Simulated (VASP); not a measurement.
**YbAg: single point with PBE**

Crystal: YbAg.

```
Yb Ag
1.0
     3.67870    0.00000    0.00000
     0.00000    3.67870    0.00000
     0.00000    0.00000    3.67870
Yb Ag
1 1
Direct
  0.50000 0.50000 0.50000
  0.00000 0.00000 0.00000
```

- Program: VASP 6.6.1
- Task: single point
- Functional: PBE
- Potentials or basis: VASP PAW PBE potentials, release 64 (Yb, Ag)
- Cutoff: 520 eV
- k mesh: 7 × 7 × 7
- Occupations: fermi-dirac, width 0.1 eV
- Spin: no spin polarisation

```json
{"Pressure": "-1.0 GPa", "Band gap on the k mesh": "none (metal or under the smearing width)"}
```

Levels at points of the mesh, in eV from the Fermi level:
```
           k point  band 15  band 16  band 17  band 18  band 19  band 20
(0.00, 0.00, 0.00)    -0.49    -0.49    -0.45     1.69     1.69     5.85
```

It took 22 s on 1 thread of Intel(R) Xeon(R) 6975P-C (Granite Rapids), on a shared host, peak memory 0.18 GiB.

Caveat: without U or exact exchange the f levels are misplaced, which can shift volumes. Spin polarisation is off, so any magnetic state and its effect on volume and gap are missing.
